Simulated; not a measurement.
Band structure of MgPd

```
Mg Pd
1.0
     3.16000    0.00000    0.00000
     0.00000    3.16000    0.00000
     0.00000    0.00000    3.16000
Mg Pd
1 1
Direct
  0.00000 0.00000 0.00000
  0.50000 0.50000 0.50000
```

Atoms are numbered in the order listed.

The cell is COD entry 1538006, as deposited and not checked against the literature; nothing was relaxed.

Spin polarisation is left out, and whether a magnetic state lies lower isn't shown here.

All numbers below come from DFT, r2SCAN, all-electron LAPW, scalar-relativistic.

The runs use a Γ-centred 12×12×12 k mesh, Fermi–Dirac smearing of 0.03 eV, basis error target 1 meV/atom, no spin polarisation.

Points in fractions of the reciprocal vectors of this cell: Γ (0, 0, 0), X (0, 0.5, 0), M (0.5, 0.5, 0), R (0.5, 0.5, 0.5). The path runs Γ–X–M–Γ–R–X–R–M. Energies are in eV from the Fermi level; (×n) counts levels within 4 meV of each other, which need not be degenerate by symmetry.

Q: Metal or insulator at this level of theory?

A: No gap opens: metallic or semimetallic.

Q: Tabulate bands 10 to 16, counted from the lowest band of the run, along the path.

A: 
| k (1/Å) | point | band 10 | band 11 | band 12 | band 13 | band 14 | band 15 | band 16 |
| --- | --- | --- | --- | --- | --- | --- | --- | --- |
| 0.00 | Γ | -4.24 | -4.24 | -2.20 | -2.20 | -2.20 | 7.57 | 7.57 |
| 0.20 |  | -4.20 | -4.16 | -2.28 | -2.28 | -2.19 | 6.16 | 7.81 |
| 0.40 |  | -4.11 | -3.97 | -2.49 | -2.49 | -2.16 | 4.00 | 8.47 |
| 0.60 |  | -3.99 | -3.73 | -2.74 | -2.74 | -2.13 | 1.97 | 9.38 |
| 0.80 |  | -3.88 | -3.54 | -2.92 | -2.92 | -2.11 | 0.38 | 9.04 |
| 0.99 | X | -3.84 | -3.50 | -2.99 | -2.99 | -2.10 | -0.29 | 8.90 |
| 1.19 |  | -3.87 | -3.77 | -2.98 | -2.54 | -2.18 | -0.28 | 8.70 |
| 1.39 |  | -4.34 | -3.50 | -2.95 | -2.38 | -1.85 | -0.27 | 7.63 |
| 1.59 |  | -4.19 | -2.91 | -2.89 | -2.62 | -1.13 | -0.25 | 5.47 |
| 1.79 |  | -3.95 | -2.88 | -2.80 | -1.98 | -0.52 | -0.25 | 3.67 |
| 1.99 | M | -3.88 | -2.87 | -2.87 | -1.42 | -0.27 | -0.27 | 2.86 |
| 2.27 |  | -4.02 | -2.82 | -2.81 | -2.17 | -1.57 | 0.71 | 3.83 |
| 2.55 |  | -4.03 | -3.06 | -2.81 | -2.68 | -2.64 | 2.30 | 4.55 |
| 2.83 |  | -3.96 | -3.71 | -2.80 | -2.48 | -2.43 | 4.13 | 5.35 |
| 3.11 |  | -4.15 | -4.11 | -2.37 | -2.28 | -2.26 | 6.13 | 6.61 |
| 3.39 | Γ | -4.24 | -4.24 | -2.20 | -2.20 | -2.20 | 7.57 | 7.57 |
| 3.74 |  | -4.07 | -4.07 | -2.37 | -2.36 | -2.36 | 6.33 | 6.33 |
| 4.08 |  | -3.63 | -3.63 | -2.79 | -2.79 | -2.68 | 4.96 | 4.96 |
| 4.43 |  | -3.70 | -3.70 | -2.64 | -2.64 | -1.92 | 4.20 | 4.20 |
| 4.77 |  | -4.24 | -4.24 | -1.81 | -1.81 | 0.98 | 3.80 | 3.80 |
| 5.12 | R | -4.46 | -4.46 | -1.38 | -1.38 | 3.62 | 3.62 | 3.62 |
| 5.40 |  | -4.33 | -4.26 | -1.80 | -1.57 | 2.09 | 2.63 | 4.38 |
| 5.68 |  | -4.00 | -3.81 | -2.59 | -2.28 | 0.48 | 0.89 | 6.13 |
| 5.96 |  | -4.03 | -3.55 | -3.27 | -2.66 | -0.77 | -0.11 | 8.10 |
| 6.24 |  | -4.01 | -3.70 | -3.15 | -2.26 | -2.14 | -0.27 | 8.60 |
| 6.52 | X | -3.84 | -3.50 | -2.99 | -2.99 | -2.10 | -0.29 | 8.90 |
| 7.93 | R | -4.46 | -4.46 | -1.38 | -1.38 | 3.62 | 3.62 | 3.62 |
| 8.13 |  | -4.36 | -4.36 | -1.68 | -1.38 | 3.10 | 3.10 | 3.45 |
| 8.33 |  | -4.06 | -4.06 | -2.40 | -1.39 | 2.07 | 2.07 | 3.18 |
| 8.52 |  | -3.62 | -3.62 | -3.16 | -1.41 | 1.00 | 1.00 | 3.00 |
| 8.72 |  | -3.69 | -3.12 | -3.12 | -1.42 | 0.12 | 0.12 | 2.89 |
| 8.92 | M | -3.88 | -2.87 | -2.87 | -1.42 | -0.27 | -0.27 | 2.86 |

The run behind this (2 atoms in its input) took 18 s (wall time) on one thread of Arm Neoverse V1, with a peak memory of 0.41 GiB. Command: `dft run input.yaml --threads 1 --pin off --max-ram 2048MiB --backend cpu --events-out ev --progress --plain --runs-dir out`. The host was shared with other jobs. The program was a development build.
